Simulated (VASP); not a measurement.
# CdTe (P6_3mc) in VASP: a series of runs

One crystal, CdTe, is run at these levels: PBE; tasks: single point.

All numbers are computed with VASP 6.6.1; they aren't measurements. Logs are shortened: lines on timing, memory, paths and dates and some standing lists are left out, and cuts for length are marked.

### Step 1. The cell of the first run

The structure is hexagonal, space group P6_3mc (No. 186). Conventional cell: a = 4.831 Å, b = 4.831 Å, c = 7.200 Å, α = 90.00°, β = 90.00°, γ = 120.00°. Cd (site symmetry 3m) has 4 Te at 2.78 to 2.91 Å as nearest neighbours. Te (site symmetry 3m) is surrounded by 4 Cd at 2.78 to 2.91 Å.

Measurements of this composition are mostly on another form, of space group No. 216.

### Step 2. Single point, PBE (Mg replaced by Cd, lengths x 1.006, strained and moved within the space group)

The input, INCAR:

```
PREC = Accurate
ENCUT = 520
EDIFF = 1E-6
ISMEAR = 0
SIGMA = 0.02
LREAL = False
LASPH = True
NELM = 100
ALGO = Fast
ISIF = 2
LWAVE = False
LCHARG = False
GGA = PE
NBANDS = 26
```

The input, KPOINTS:

```
regular mesh
0
Gamma
  9 9 6
```

The input, POSCAR:

```
CdTe
1.0
    4.8313412731      0.0000000000      0.0000000000
   -2.4156706365      4.1840642768      0.0000000000
    0.0000000000      0.0000000000      7.1997052065
Cd Te
2 2
Direct
    0.3333333333      0.6666666667     -0.0081135903
    0.6666666667      0.3333333333      0.4918864097
    0.3333333333      0.6666666667      0.3781135903
    0.6666666667      0.3333333333      0.8781135903
```

Potentials or basis: VASP PAW PBE potentials, release 64 (Cd, Te).

Run with:

```sh
$ cat potpaw_PBE.64/Cd/POTCAR potpaw_PBE.64/Te/POTCAR > POTCAR
$ mpirun -np 1 vasp_std > vasp.out
```

OUTCAR:

```text
PREC = Accurate
   ENCUT = 520
   EDIFF = 1E-6
   ISMEAR = 0
   LREAL = False
   LASPH = True
   NELM = 100
   ISIF = 2
   GGA = PE

 ion  position               nearest neighbor table
   1  0.333  0.667  0.992-   3 2.78   4 2.91   4 2.91   4 2.91
   2  0.667  0.333  0.492-   4 2.78   3 2.91   3 2.91   3 2.91
   3  0.333  0.667  0.378-   1 2.78   2 2.91   2 2.91   2 2.91
   4  0.667  0.333  0.878-   2 2.78   1 2.91   1 2.91   1 2.91

  LATTYP: Found a hexagonal cell.
 ALAT       =     4.8313412731
 C/A-ratio  =     1.4902083706

  Lattice vectors:

 A1 = (   4.8313412731,   0.0000000000,   0.0000000000)
 A2 = (  -2.4156706365,   4.1840642768,   0.0000000000)
 A3 = (   0.0000000000,   0.0000000000,   7.1997052065)

Analysis of symmetry for initial positions (statically):
=====================================================================
 Subroutine PRICEL returns:
 Original cell was already a primitive cell.

 Routine SETGRP: Setting up the symmetry group for a
 hexagonal supercell.

 Subroutine GETGRP returns: Found 12 space group operations
 (whereof  6 operations were pure point group operations)
 out of a pool of 24 trial point group operations.

The static configuration has the point symmetry C_3v.
 The point group associated with its full space group is C_6v.

Analysis of symmetry for dynamics (positions and initial velocities):
=====================================================================
 Subroutine PRICEL returns:
 Original cell was already a primitive cell.

 Routine SETGRP: Setting up the symmetry group for a
 hexagonal supercell.

 Subroutine GETGRP returns: Found 12 space group operations
 (whereof  6 operations were pure point group operations)
 out of a pool of 24 trial point group operations.

The dynamic configuration has the point symmetry C_3v.
 The point group associated with its full space group is C_6v.

 Subroutine INISYM returns: Found 12 space group operations
 (whereof  6 operations are pure point group operations),
 and found     1 'primitive' translations

----------------------------------------------------------------------------------------

                                     Primitive cell

  volume of cell :     145.5395

  direct lattice vectors                    reciprocal lattice vectors
     4.831341273  0.000000000  0.000000000     0.206981859  0.119501032  0.000000000
    -2.415670636  4.184064277  0.000000000     0.000000000  0.239002064  0.000000000
     0.000000000  0.000000000  7.199705207     0.000000000  0.000000000  0.138894576

  length of vectors
     4.831341273  4.831341273  7.199705207     0.239002064  0.239002064  0.138894576

  position of ions in fractional coordinates (direct lattice)
     0.333333333  0.666666667  0.991886410
     0.666666667  0.333333333  0.491886410
     0.333333333  0.666666667  0.378113590
     0.666666667  0.333333333  0.878113590

  ion indices of the primitive-cell ions
   primitive index   ion index
                 1           1
                 2           2
                 3           3
                 4           4

----------------------------------------------------------------------------------------

 KPOINTS: regular mesh

Automatic generation of k-mesh.
 Grid dimensions read from file:
 generate k-points for:    9    9    6

 Generating k-lattice:

  Cartesian coordinates                     Fractional coordinates (reciprocal lattice)
     0.022997984  0.013277892  0.000000000     0.111111111 -0.000000000  0.000000000
     0.000000000  0.026555785  0.000000000     0.000000000  0.111111111  0.000000000
     0.000000000  0.000000000  0.023149096     0.000000000  0.000000000  0.166666667

  Length of vectors
     0.026555785  0.026555785  0.023149096

  Shift w.r.t. Gamma in fractional coordinates (k-lattice)
     0.000000000  0.000000000  0.000000000

 Subroutine IBZKPT returns following result:
 ===========================================

 Found     48 irreducible k-points:

 Following reciprocal coordinates:
            Coordinates               Weight
  0.000000  0.000000  0.000000      1.000000
  0.111111  0.000000  0.000000      6.000000
  0.222222 -0.000000  0.000000      6.000000
  0.333333 -0.000000  0.000000      6.000000
  0.444444 -0.000000  0.000000      6.000000
  0.111111  0.111111  0.000000      6.000000
[... 16 lines left out ...]
  0.333333  0.222222  0.166667     24.000000
  0.333333  0.333333  0.166667      4.000000
 [... further k-points ...]
   k-points           NKPTS =     48   k-points in BZ     NKDIM =     48   number of bands    NBANDS=     26
   number of dos      NEDOS =    301   number of ions     NIONS =      4
   total plane-waves  NPLWV =  69984
   dimension x,y,z NGX =    36 NGY =   36 NGZ =   54
   dimension x,y,z NGXF=    72 NGYF=   72 NGZF=  108
   ions per type =               2   2
   NGX,Y,Z   is equivalent  to a cutoff of  12.39, 12.39, 12.47 a.u.
   NGXF,Y,Z  is equivalent  to a cutoff of  24.78, 24.78, 24.94 a.u.
 SYSTEM =  unknown system
   PREC   = accura    normal or accurate (medium, high low for compatibility)
   ISTART =      0    job   : 0-new  1-cont  2-samecut
   ICHARG =      2    charge: 1-file 2-atom 10-const
   ISPIN  =      1    spin polarized calculation?
   LNONCOLLINEAR =      F non collinear calculations
   LSORBIT =      F    spin-orbit coupling
   LASPH  =      T    aspherical Exc in radial PAW
   ENCUT  =  520.0 eV  38.22 Ry    6.18 a.u.   8.98  8.98 13.39*2*pi/ulx,y,z
   NELM   =    100;   NELMIN=  2; NELMDL= -5     # of ELM steps
   EDIFF  = 0.1E-05   stopping-criterion for ELM
   LREAL  =      F    real-space projection
   EDIFFG = 0.1E-04   stopping-criterion for IOM
   NSW    =      0    number of steps for IOM
   IBRION =     -1    ionic relax: 0-MD 1-quasi-New 2-CG
   NFREE  =      0    steps in history (QN), initial steepest desc. (CG)
   ISIF   =      2    stress and relaxation
   ISYM   =      2    0-nonsym 1-usesym 2-fastsym
   POTIM  = 0.5000    time-step for ionic-motion
   TEBEG  =    0.0;   TEEND  =   0.0 temperature during run
   PSTRESS=    0.0 pullay stress
   NELECT =      36.0000    total number of electrons
   NUPDOWN=      -1.0000    fix difference up-down
   EMIN   =  10.00;   EMAX   =-10.00  energy-range for DOS
   EFERMI =   0.00;   METHOD = LEGACY
   ISMEAR =     0;   SIGMA  =   0.02  broadening in eV -4-tet -1-fermi 0-gaus
   EFERMI_NEDOS =   21; number of points for ismear=-14 and -15
   IALGO  =     68    algorithm
   IMIX   =      4    mixing-type and parameters
     AMIX     =   0.40;   BMIX     =  1.00
     AMIX_MAG =   1.60;   BMIX_MAG =  1.00
  volume/ion in A,a.u.               =      36.38       245.54
  Fermi-wavevector in a.u.,A,eV,Ry     =   1.027658  1.941993 14.368863  1.056082
  Thomas-Fermi vector in A             =   2.161615
   LORBIT       =      0    0 simple, 1 ext, 2 COOP (PROOUT), +10 PAW based schemes
   GGA     = PE    functional components
   LHFCALC =     F    Hartree Fock is set to
   AEXX    =    0.0000 exact exchange contribution
   IVDW    =     0    specifies the selected vdW correction
   LEPSILON=     F    determine dielectric tensor
   LRPA    =     F    only Hartree local field effects (RPA)
 non-spin polarized calculation
 RMM-DIIS sequential band-by-band and
 Gauss-broadening in eV      SIGMA  =   0.02
  energy-cutoff  :      520.00
  volume of cell :      145.54
 maximum number of plane-waves:      3942
 NGX is ok and might be reduce to    36
   NGX = 17   NGY = 17   NGZ = 27

 number of electron      36.0000011 magnetization

 Free energy of the ion-electron system (eV)
  ---------------------------------------------------
  ext. energy  EPLUGINS =         0.00000000
  ---------------------------------------------------
  free energy    TOTEN  =        -9.49540993 eV

  energy without entropy =       -9.49540993  energy(sigma->0) =       -9.49540993

 E-fermi :   1.9355     XC(G=0):  -8.2828

 val. band max:        1.8356214271   @ k =   0.0000   0.0000   0.0000
 cond. band min:       2.4079301128   @ k =   0.0000   0.0000   0.0000
 fundamental gap:      0.5723086857
 Fermi energy:         1.9354723495

 k-point     1 :       0.0000    0.0000    0.0000
  band No.  band energies     occupation
      1      -9.0531      2.00000
      2      -8.6551      2.00000
      3      -6.3299      2.00000
      4      -6.2981      2.00000
      5      -6.2981      2.00000
      6      -6.2540      2.00000
[... 18 lines left out ...]
     25       7.3680      0.00000
     26       8.8576      0.00000

 k-point     2 :       0.1111    0.0000    0.0000
  band No.  band energies     occupation
      1      -9.0206      2.00000
      2      -8.6452      2.00000
      3      -6.3239      2.00000
      4      -6.2919      2.00000
      5      -6.2745      2.00000
      6      -6.2479      2.00000
[... 18 lines left out ...]
     25       7.6520      0.00000
     26       8.6709      0.00000

 k-point     3 :       0.2222   -0.0000    0.0000
  band No.  band energies     occupation
      1      -8.9349      2.00000
      2      -8.6231      2.00000
      3      -6.3082      2.00000
      4      -6.2777      2.00000
      5      -6.2373      2.00000
      6      -6.2238      2.00000
[... 18 lines left out ...]
     25       8.2014      0.00000
     26       8.3952      0.00000

 k-point     4 :       0.3333   -0.0000    0.0000
  band No.  band energies     occupation
      1      -8.8285      2.00000
      2      -8.6064      2.00000
      3      -6.2916      2.00000
      4      -6.2644      2.00000
      5      -6.2190      2.00000
      6      -6.2000      2.00000
[... 18 lines left out ...]
     25       8.6750      0.00000
     26       9.1583      0.00000

 k-point     5 :       0.4444   -0.0000    0.0000
  band No.  band energies     occupation
      1      -8.7473      2.00000
      2      -8.6073      2.00000
      3      -6.2821      2.00000
      4      -6.2576      2.00000
      5      -6.2051      2.00000
      6      -6.1851      2.00000
[... 18 lines left out ...]
     25       9.1739      0.00000
     26       9.5420      0.00000

 k-point     6 :       0.1111    0.1111    0.0000
  band No.  band energies     occupation
      1      -8.9614      2.00000
      2      -8.6293      2.00000
      3      -6.3125      2.00000
      4      -6.2821      2.00000
      5      -6.2391      2.00000
      6      -6.2382      2.00000
[... 427 lines left out ...]
 k-point    21 :       0.4444    0.1111    0.1667
  band No.  band energies     occupation
      1      -8.7101      2.00000
      2      -8.6147      2.00000
      3      -6.2760      2.00000
      4      -6.2535      2.00000
      5      -6.2183      2.00000
      6      -6.1863      2.00000
[... 18 lines left out ...]
     25       9.0720      0.00000
     26       9.7449      0.00000

 k-point    22 :       0.2222    0.2222    0.1667
  band No.  band energies     occupation
      1      -8.7607      2.00000
      2      -8.6120      2.00000
      3      -6.2768      2.00000
      4      -6.2598      2.00000
      5      -6.2267      2.00000
      6      -6.1971      2.00000
[... 18 lines left out ...]
     25       8.5080      0.00000
     26       9.2568      0.00000

 k-point    23 :       0.3333    0.2222    0.1667
  band No.  band energies     occupation
      1      -8.6932      2.00000
      2      -8.6188      2.00000
      3      -6.2626      2.00000
      4      -6.2570      2.00000
      5      -6.2273      2.00000
      6      -6.1854      2.00000
[... 18 lines left out ...]
     25       8.6645      0.00000
     26       9.1812      0.00000

 k-point    24 :       0.3333    0.3333    0.1667
  band No.  band energies     occupation
      1      -8.6457      2.00000
      2      -8.6457      2.00000
      3      -6.2580      2.00000
      4      -6.2422      2.00000
      5      -6.2422      2.00000
      6      -6.1820      2.00000
[... 18 lines left out ...]
     25       8.6477      0.00000
     26       8.6478      0.00000

 [... further k-points ...]

------------------------ aborting loop because EDIFF is reached ----------------------------------------

  FORCE on cell =-STRESS in cart. coord.  units (eV):
  Direction    XX          YY          ZZ          XY          YZ          ZX
  --------------------------------------------------------------------------------------
  -------------------------------------------------------------------------------------
  Total       -1.2615387     -1.2615387      3.0309845     -0.0000000      0.0000000      0.0000000
  in kB      -13.8877023    -13.8877023     33.3667197     -0.0000000      0.0000000      0.0000000
  external PRESSURE =       1.8637717 kB  Pullay stress =       0.0000000 kB

 VOLUME and BASIS-vectors are now :
 -----------------------------------------------------------------------------
  energy-cutoff  :      520.00
  volume of cell :      145.54
      direct lattice vectors                 reciprocal lattice vectors
     4.831341273  0.000000000  0.000000000     0.206981859  0.119501032  0.000000000
    -2.415670636  4.184064277  0.000000000     0.000000000  0.239002064  0.000000000
     0.000000000  0.000000000  7.199705207     0.000000000  0.000000000  0.138894576

 POSITION                                       TOTAL-FORCE (eV/Angst)
 -----------------------------------------------------------------------------------
     -0.00000      2.78938      7.14129        -0.000000      0.000000     -0.259165
      2.41567      1.39469      3.54144         0.000000     -0.000000     -0.259165
     -0.00000      2.78938      2.72231        -0.000000      0.000000      0.259165
      2.41567      1.39469      6.32216         0.000000     -0.000000      0.259165
 -----------------------------------------------------------------------------------
    total drift:                               -0.000000      0.000000     -0.000638

  FREE ENERGIE OF THE ION-ELECTRON SYSTEM (eV)
  ---------------------------------------------------
  free  energy   TOTEN  =        -9.4954099293 eV

  energy  without entropy=       -9.4954099293  energy(sigma->0) =       -9.49540993
```

Run time: 1.9 min. Hardware: 1 thread of Intel Xeon Platinum 8259CL at 2.50GHz (Skylake/Cascade Lake), shared host; peak memory 0.35 GiB.

Results:

| Item | Value |
| --- | --- |
| Free energy | -9.4954 eV |
| Pressure | 0.2 GPa |
| Largest force | 0.259 eV/Å |
| Band gap on the k mesh | 0.57 eV, direct |

Forces in eV/Å, atoms in the order of the input:
```
Cd   0.000  0.000 -0.259
Cd   0.000  0.000 -0.259
Te   0.000  0.000  0.259
Te   0.000  0.000  0.259
```

Levels at points of the mesh, in eV from the valence-band top:
| k point | band 16 | band 17 | band 18 | band 19 | band 20 | band 21 |
| --- | --- | --- | --- | --- | --- | --- |
| (0.00, 0.00, 0.00) | -0.14 | -0.14 | 0.00 | 0.57 | 0.93 | 4.24 |
| (0.00, 0.00, 0.50) | -0.61 | -0.61 | -0.61 | 1.64 | 1.64 | 4.67 |

Caveat: spin-orbit coupling is left out, which moves the levels of the heavy elements; an odd mesh through Γ misses points on the zone boundary, where band edges often lie.

(Part 1 of 2 ends here.)
